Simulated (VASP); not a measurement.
# TaRu: single point with PBE

TaRu:

```
Ta Ru
1.0
     3.18700    0.00000    0.00000
     0.00000    3.18700    0.00000
     0.00000    0.00000    3.18700
Ta Ru
1 1
Direct
  0.50000 0.50000 0.50000
  0.00000 0.00000 0.00000
```

```json
{
 "Program": "VASP 6.6.1",
 "Task": "single point",
 "Functional": "PBE",
 "Potentials or basis": "VASP PAW PBE potentials, release 64 (Ta_pv, Ru_pv)",
 "Cutoff": "520 eV",
 "k mesh": "6 × 6 × 6",
 "Occupations": "gaussian, width 0.1 eV",
 "Spin": "no spin polarisation",
 "Dipole correction": "no",
 "Further INCAR settings": "ALGO = Normal; EDIFF = 1e-06; NBANDS = 20"
}
```

```yaml
Pressure: -3.0 GPa
Band_gap_on_the_k_mesh: none (metal or under the smearing width)
```

Levels at points of the mesh, in eV from the Fermi level:
```
           k point  band 9  band 10  band 11  band 12  band 13  band 14  band 15  band 16  band 17  band 18
(0.00, 0.00, 0.00)   -5.76    -2.30    -2.30    -2.30     1.03     1.03     4.02     4.02     4.02     8.00
(0.50, 0.00, 0.00)   -3.75    -2.30    -2.30    -2.27    -1.34     0.03     0.03     0.82     2.31     4.35
(0.50, 0.50, 0.00)   -3.96    -3.96    -0.32     0.13     0.54     0.54     1.63     4.06     4.29     4.29
(0.50, 0.50, 0.50)   -3.68    -2.87    -2.87    -2.87    -0.24    -0.24     4.24     4.24     7.04     7.63
```

Run time: 4.4 s on 1 thread of Intel(R) Xeon(R) 6975P-C (Granite Rapids) (shared host), peak memory 0.14 GiB.

The run has no spin-orbit coupling, so splittings on Ta are missing.
